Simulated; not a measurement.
# CuO (P1): settings compared

One crystal, CuO, is run at these levels: PBE, PBEsol+U; tasks: single point, relaxation of cell and atoms.

Everything below comes from runs of the program. Logs are shortened: lines on timing, memory, paths and dates and some standing lists are left out, and cuts for length are marked.

## 1. The crystal as given

The typed cell holds 2 atoms: a = 2.993 Å, b = 2.993 Å, c = 2.993 Å, α = 60.00°, β = 60.00°, γ = 60.00°.

The cell comes from a database or a generator and needn't be the stable form of this composition.

## 2. Single point, PBE

Contents of input.yaml:

```yaml
crystal:
  lattice:
    - [0.0, 2.11656, 2.11656]
    - [2.11656, 0.0, 2.11656]
    - [2.11656, 2.11656, 0.0]
  atoms:
    - { symbol: Cu, position: [0.02949772, 0.02810087, 0.90802599] }
    - { symbol: O, position: [0.47050228, 0.47189913, 0.59197401] }
hamiltonian:
  xc: pbe
  pseudopotentials: { kind: paw }
kpoints:
  mp_grid: { grid: [19, 19, 19] }
scf:
  occupations: { method: fermi_dirac, width: 0.05 }
output:
  forces: true
  stress: true
  eigenvalues: true
```

Potentials or basis: built-in PAW.

Command:

```sh
dft run input.yaml --threads 2 --pin off --max-ram 5632MiB --backend cpu --events-out ev --progress --plain --runs-dir out
```

The log of the run:

```text
Warning: RAYON_NUM_THREADS=2 ignored (pool sized by the plan → 2); use --threads N
Engine: dft, aarch64-unknown-linux-gnu
Pseudopotentials: kind: paw
Pseudopotential: Cu, paw, valence charge 19, recommended cutoff 420 eV (normal), Cu.paw
Pseudopotential: O, paw, valence charge 6, recommended cutoff 420 eV (normal), O.paw
Functional definition: PBE
  parameter kappa = 0.804
  parameter beta = 0.06672455060314922
  exchange = pbe_x(kappa = kappa, mu = beta*pi^2/3)
  correlation = pbe_c(beta = beta)
Crystal: 2 atoms, lattice volume = 18.964 Å³
Basis set: ecut = 420 eV, 339 PW (Γ), exchange–correlation on 48×48×48 points (8 copies of the dense FFT grid, shifted against one another)
Bands: 17, of which v1, the nominal top of the filled ones, is band 13 counted from 1 (12 counted from 0)
Symmetry: 1 space group operations
Space group: P1 (ITA 1), of the structure as read, at distance tolerance 2.7e-5 Å
k-points: 3430 of 6859 (time reversal used)
Non-local potential: Cu, projectors of the file, l = 0: 3, l = 1: 2, l = 2: 3, l = 3: 1
Non-local potential: O, projectors of the file, l = 0: 2, l = 1: 2, l = 2: 1
PAW form: soft (Blöchl's): semilocal exchange-correlation on the pseudo side does not see the compensation charge
PAW one-centre angular grid: Cu, 590 points (default); XC on 64 Gauss nodes
PAW one-centre angular grid: O, 110 points (default); XC on 64 Gauss nodes
Initial density: superposition of atomic densities (neutral atoms: chi_scale 0, normalization atom), corrected by the library's trained network
Initial wavefunctions: pseudopotential atomic-orbital guess
Functional: x = pbe(κ = 0.804, μ = 0.2195149727645171), c = pbe(β = 0.06672455060314922)
SCF iter   1: F=—  HF=-7190.529992 eV  |F-HF|=—  |Δ(HF+E_count)|=         —  Δρ=9.43e-3  dr2=9.88e-3  ethr=1.77e-3  ⟨swp⟩=5.9  Hψ=260832  notcnv=0
preconditioner: auto → none  [metal: Δε(μ)=0.000 eV  Ē_g=15.008 eV  σ=0.050 eV  W_gap=0.00  n_scr=8 (ndim 8)  ℏωp=35.2 eV  f_vac=0.000  D(μ)=2.60/eV (n_scr^D=50)  sad-step TF]
SCF iter   2: F=—  HF=-7190.529009 eV  |F-HF|=—  |Δ(HF+E_count)|=   9.82e-4  Δρ=5.44e-3  dr2=4.19e-3  ethr=3.95e-5  ⟨swp⟩=1.1  Hψ=86222  notcnv=0
SCF iter   3: F=—  HF=-7190.528203 eV  |F-HF|=—  |Δ(HF+E_count)|=   8.06e-4  Δρ=8.84e-4  dr2=1.08e-4  ethr=1.68e-5  ⟨swp⟩=1.0  Hψ=58867  notcnv=0
SCF iter   4: F=—  HF=-7190.528188 eV  |F-HF|=—  |Δ(HF+E_count)|=   1.53e-5  Δρ=5.14e-4  dr2=2.19e-5  ethr=4.33e-7  ⟨swp⟩=2.5  Hψ=95499  notcnv=0
SCF iter   5: F=—  HF=-7190.528187 eV  |F-HF|=—  |Δ(HF+E_count)|=   3.94e-7  Δρ=1.09e-4  dr2=8.79e-7  ethr=8.77e-8  ⟨swp⟩=2.2  Hψ=85564  notcnv=0
SCF iter   6: F=-7190.528187 eV  HF=-7190.528187 eV  |F-HF|=7.15e-8  |Δ(HF+E_count)|=   1.53e-7  Δρ=3.08e-5  dr2=6.75e-8  ethr=4.00e-10  ⟨swp⟩=5.0  Hψ=257904  notcnv=0
SCF 1 converged in 6 iterations: F = -7190.528187 eV  dr2 = 6.75e-8
SCF converged after 6 iterations
Free energy (F): -7190.528187 eV
Harris-Foulkes:  -7190.528187 eV  (|F-HF|=7.15e-8)
Internal energy: -7190.506625 eV  (E = F + TS)
E sigma→0 (E₀):  -7190.517406 eV
Entropy (-TS):   -0.021562 eV (-10.781 meV/atom)
Fermi energy:    13.155317 eV
--- Per-component energies (eV) ---
  E_band       = -396.928196
  E_kinetic    = 472.536887
  E_local      = -4657.445458  (includes V_loc(G=0)·N_el)
  E_nonlocal   = 441.997673
  E_hartree    = 2020.905199
  E_xc         = -162.149749
  E_vxc        = -208.207784  (∫ρ·V_xc dr)
  E_paw        = -1821.244078  (= ΣΔE_a)
  E_vpaw       = -487.601782  (= ΣTr[D̂ρ^β])
  E_aug_tail   = 0.002528  (compensation charges beyond the density's cutoff)
  E_ewald      = -3485.109627
  E_smearing   = -0.021562  (= −TS)
  E_closure    = -0.000000  (closes the sum)
  Σ components = -7190.528187   (vs F -7190.528187, Δ=0.00e0)
--- Forces (eV/Å), atoms counted from 1 ---
  atom   1  Cu     0.62413511     0.56927408    -0.40544708
  atom   2  O     -0.62411713    -0.56925769     0.40543536
  max |Σ_I F_I| component: 1.80e-5 eV/Å
--- Stress (GPa, compression-positive) ---
       19.944377      -4.237056       3.515330
       -4.237057      19.087045       3.319612
        3.515337       3.319617      16.380003
  P = ⅓ Tr σ = 18.4705 GPa (184.705 kbar)
--- Band table (eV; the first three rows and the last of 3430) ---
  k-point 0: bands = ["-99.1010", "-56.5401", "-56.5186", "-56.3813", "-6.6014", "8.5708", "8.6263", "9.2689", "10.6610", "10.6958", "12.6172", "12.9279", "12.9614", "14.6023", "30.0537", "31.2364", "31.3593"]
  k-point 1: bands = ["-99.1009", "-56.5401", "-56.5187", "-56.3817", "-6.5735", "8.5353", "8.5910", "9.1748", "10.6746", "10.7078", "12.4539", "12.9691", "13.0025", "14.8736", "29.3524", "31.1512", "31.2718"]
  k-point 2: bands = ["-99.1009", "-56.5403", "-56.5189", "-56.3830", "-6.4920", "8.4354", "8.4907", "8.8971", "10.7147", "10.7438", "12.1568", "13.0863", "13.1178", "15.4874", "28.1123", "30.8470", "30.9551"]
  k-point 3429: bands = ["-99.0998", "-56.5526", "-56.5245", "-56.3850", "-5.3981", "5.5977", "7.9808", "8.8895", "11.0094", "11.0718", "11.6190", "12.8011", "13.5029", "19.7792", "22.2844", "27.2517", "28.6892"]
```

Wall time 50 s (2 threads of Arm Neoverse V1, shared host); peak memory 1.4 GiB.

What came out:

| Item | Value |
| --- | --- |
| Free energy | -7190.5282 eV |
| Pressure | 18.5 GPa |
| Largest force | 0.937 eV/Å |
| Band gap on the k mesh | none (metal or under the smearing width) |

Forces in eV/Å, atoms in the order of the input:
```
Cu   0.624  0.569 -0.405
O   -0.624 -0.569  0.405
```

Caveat: so large a pressure means that the cell lies far from this level's equilibrium, or that cutoff or potentials fall short; the pressure holds a Pulay correction of +0.7 GPa for the finite cutoff; an odd number of electrons without spin polarisation forces a metal; a magnetic or distorted state may lie lower; the run has no spin polarisation; semilocal functionals often make such compounds metallic where correlation or magnetic order opens a gap, which also shifts bond lengths. With open d or f shells a metallic result of PBE can be an artefact of self-interaction; +U or a hybrid may open a gap.

## 3. Relaxation of cell and atoms, PBEsol+U

input.yaml, as its differences from that of step 2:

```diff
@@ -9,6 +9,7 @@
 hamiltonian:
-  xc: pbe
+  xc: pbesol
   pseudopotentials: { kind: paw }
+  hubbard: { sites: [{ species: Cu, l: d, u_eff: 4.5 }] }
 kpoints:
-  mp_grid: { grid: [19, 19, 19] }
+  mp_grid: { grid: [11, 11, 11] }
 scf:
@@ -19 +20,5 @@
   eigenvalues: true
+relax:
+  f_tol: 0.01
+  max_steps: 40
+  cell: { stress_tol: 0.05 }
```

Potentials or basis: built-in PAW.

Command:

```sh
dft run input.yaml --threads 2 --pin off --max-ram 5632MiB --backend cpu --events-out ev --progress --plain --runs-dir out
```

Run time: 2.7 min. Hardware: 2 threads of Arm Neoverse V1, shared host; peak memory 0.65 GiB.

It converged, with:

```yaml
Free_energy: -7146.9729 eV
Relaxed_volume: 9.20 Å³/atom
Relaxed_cell: a = 2.963 Å, b = 2.963 Å, c = 2.963 Å, α = 60.00°, β = 60.00°, γ = 60.00°
Space_group_after_relaxing_to_0.05_Å: Fm-3m (No. 225)
Energy_gained_by_relaxing: 222.9 meV/atom
Ionic_steps: 10
Pressure_after_relaxing: 0.0 GPa
Band_gap_on_the_k_mesh: none (metal or under the smearing width)
```

The path:
```
step  energy change (eV)  largest force (eV/Å)  volume (Å³)
   1              0.0000                1.0692        18.96
   2             -0.0501                1.0467        19.22
   3             -0.2279                1.0020        19.45
   4             -0.4392                0.0371        18.38
   5             -0.4477                0.0032        18.44
   6             -0.4483                0.0004        18.41
   7             -0.4483                0.0001        18.41
   8             -0.4458                0.0001        18.41
   9             -0.4459                0.0001        18.40
  10             -0.4458                0.0001        18.40
```

Final structure:
```xyz
2
Lattice="0.0000 2.0953 2.0952 2.0954 0.0000 2.0952 2.0954 2.0953 0.0000" Properties=species:S:1:pos:R:3 pbc="T T T"
Cu    2.0954    2.0953    0.0000
O     2.0954    2.0953    2.0952
```

Levels at points of the mesh, in eV from the Fermi level:
```csv
k point,band 10,band 11,band 12,band 13,band 14,band 15,band 16,band 17
"(0.00, 0.00, 0.00)",-2.83,-2.00,-2.00,-2.00,2.17,18.75,19.52,19.52
```

Eigenvalues of the final occupation matrices:
```tsv
site	spin	trace	eigenvalues
site 1	1	4.77	0.89 0.89 1.00 1.00 1.00
```

Caveat: the electronic state changed during the relaxation; the plane-wave basis is chosen anew once the cell has moved, so the energies of steps on either side of that aren't comparable; the pressure holds a Pulay correction of +0.9 GPa for the finite cutoff; an odd number of electrons without spin polarisation forces a metal; a magnetic or distorted state may lie lower; the run has no spin polarisation; U without spin polarisation on a metal has little footing; the PAW data sets come from PBE, with cores solved anew for the run's functional, which leaves a small shift of forces and pressure.
